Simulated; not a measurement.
Set up this calculation, as the native input.

| Quantity | Value |
| --- | --- |
| Task | single point |
| Functional | PBE |
| Potentials or basis | all-electron LAPW, scalar-relativistic |
| Cutoff | 221 eV (chosen from the basis error) |
| Basis error allowed | 0.001 eV/atom |
| k mesh | 8 × 8 × 8 |
| Occupations | gaussian, width 0.018 eV |
| Spin | no spin polarisation |

LuSb:

```
CELL_PARAMETERS angstrom
0.00000 3.03933 3.03933
3.03933 0.00000 3.03933
3.03933 3.03933 0.00000
ATOMIC_POSITIONS crystal
Lu 0.00000 0.00000 0.00000
Sb 0.50000 0.50000 0.50000
```

The cell is a database's computed one.

The input as run:

input.yaml

```yaml
crystal:
  lattice:
    - [0.0, 3.0393308489, 3.0393308489]
    - [3.0393308489, 0.0, 3.0393308489]
    - [3.0393308489, 3.0393308489, 0.0]
  atoms:
    - { symbol: Lu, position: [0.0, 0.0, 0.0] }
    - { symbol: Sb, position: [0.5, 0.5, 0.5] }
kpoints:
  mp_grid: { grid: [8, 8, 8] }
scf:
  occupations: { method: gaussian, width: 0.018 }
hamiltonian:
  xc: pbe
  pseudopotentials: { kind: all_electron, lapw: { basis_error: 0.001 } }
output:
  forces: true
  stress: true
  eigenvalues: true
```

Potentials or basis: all-electron LAPW, scalar-relativistic.

Command:

```bash
$ dft run input.yaml --threads 1 --pin off --max-ram 3072MiB --backend cpu --events-out ev --progress --plain --runs-dir out
```

Results of the run:

The pressure is 0.5 GPa and the band gap on the k mesh is none (metal or under the smearing width).

Run time: 12 s on 1 thread of Arm Neoverse V2, on a shared host, peak memory 0.32 GiB.
